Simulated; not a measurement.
Set up this calculation, as the native input.

* Task: relaxation of cell and atoms
* Functional: PBEsol
* Dispersion: D3(BJ)
* Potentials or basis: all-electron LAPW, scalar-relativistic
* Basis error allowed: 0.001 eV/atom
* k mesh: 7 × 7 × 7
* Occupations: fermi-dirac, width 0.05 eV
* Spin: no spin polarisation

CaIn:

```xyz
2
Lattice="3.8434 0.0000 0.0000 0.0000 3.8434 0.0000 0.0000 0.0000 3.8434" Properties=species:S:1:pos:R:3 pbc="T T T"
In    1.9217    1.9217    1.9217
Ca    0.0000    0.0000    0.0000
```

The cell comes from a database or a generator and needn't be the stable form of this composition.

These files were run (other wordings do the same):

input.yaml

```yaml
crystal:
  lattice:
    - [3.84336532, 0.0, 0.0]
    - [0.0, 3.84336532, 0.0]
    - [0.0, 0.0, 3.84336532]
  atoms:
    - { symbol: In, position: [0.5, 0.5, 0.5] }
    - { symbol: Ca, position: [0.0, 0.0, 0.0] }
kpoints:
  mp_grid: { grid: [7, 7, 7] }
scf:
  occupations: { method: fermi_dirac, width: 0.05 }
hamiltonian:
  xc: pbesol
  dispersion: d3bj
  pseudopotentials: { kind: all_electron, lapw: { basis_error: 0.001 } }
output:
  forces: true
  stress: true
relax:
  f_tol: 0.01
  max_steps: 60
  cell: {}
```

Potentials or basis: all-electron LAPW, scalar-relativistic.

The run is started by

```sh
$ dft run input.yaml --threads 1 --pin off --max-ram 3072MiB --backend cpu --events-out ev --progress --plain --runs-dir out
```

Results of the run:

The relaxed volume is 25.82 Å³/atom, the relaxed cell is a = 3.724 Å, b = 3.724 Å, c = 3.724 Å, α = 90.00°, β = 90.00°, γ = 90.00° and the space group after relaxing (to 0.05 Å) is Pm-3m (No. 221). The energy gained by relaxing is 30.1 meV/atom, the ionic steps are 5 and the pressure after relaxing is 0.0 GPa.

Wall time 11 s on 1 thread of Arm Neoverse V2, on a shared host, peak memory 0.26 GiB.
